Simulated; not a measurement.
**Si under changes of volume**

One of the cells (14.668 Å³/atom); the others are scaled copies at fixed shape and fractional positions:

```
Si
1.0
     2.62054    0.00000    0.00000
    -1.31027    2.26946    0.00000
     0.00000    0.00000    2.46635
Si
1
Direct
  0.00000 0.00000 0.00000
```

This isn't the form of Si at room conditions, which is diamond.

* Program: an electronic-structure code
* Functional: PBE0
* Potentials or basis: built-in PAW
* Cutoff: 420 eV (not typed: the program's choice for these potentials)
* k mesh: 8 × 8 × 6
* Occupations: fermi-dirac, width 0.05 eV
* Spin: no spin polarisation

| volume (Å³/atom) | energy over the lowest point (meV/atom) | pressure (GPa) |
| --- | --- | --- |
| 13.788 | ? | ? |
| 14.081 | 7.52 | 5.0 |
| 14.375 | 1.15 | 2.0 |
| 14.668 | 0.00 | -0.7 |
| 14.961 | 3.51 | -3.1 |
| 15.255 | 11.22 | -5.2 |
| 15.548 | 22.69 | -7.2 |

Task: What does the run at 13.788 Å³/atom give?

Result: Energy over the lowest point 19.73 meV/atom; pressure 8.4 GPa.

Worked out: A Birch-Murnaghan fit of order 3 (a polynomial in V^(-2/3)) to the other rows has its minimum at 14.59 Å³/atom with B0 = V·E''(V) = 130 GPa and B' = 4.3 at fixed shape and positions, which overstates the stiffness. It gives 19.65 meV/atom at 13.788 Å³/atom, against the run's 19.73, and -dE/dV = 8.3 GPa, against 8.4.

Energies are extrapolated to zero smearing.

Caveats: all runs use coarse meshes; the PAW data sets come from PBE, with cores solved anew for the run's functional, which leaves a small shift of forces and pressure; the thresholds are loose for stress.

Cost: 7 timed runs behind this (PBE0 single point) needed 23 to 35 s of wall time each (median 27 s), on one NVIDIA H100 GPU, with 2 threads of AMD EPYC 7R13 (Zen 3). The hosts were shared, and the program was a development build.
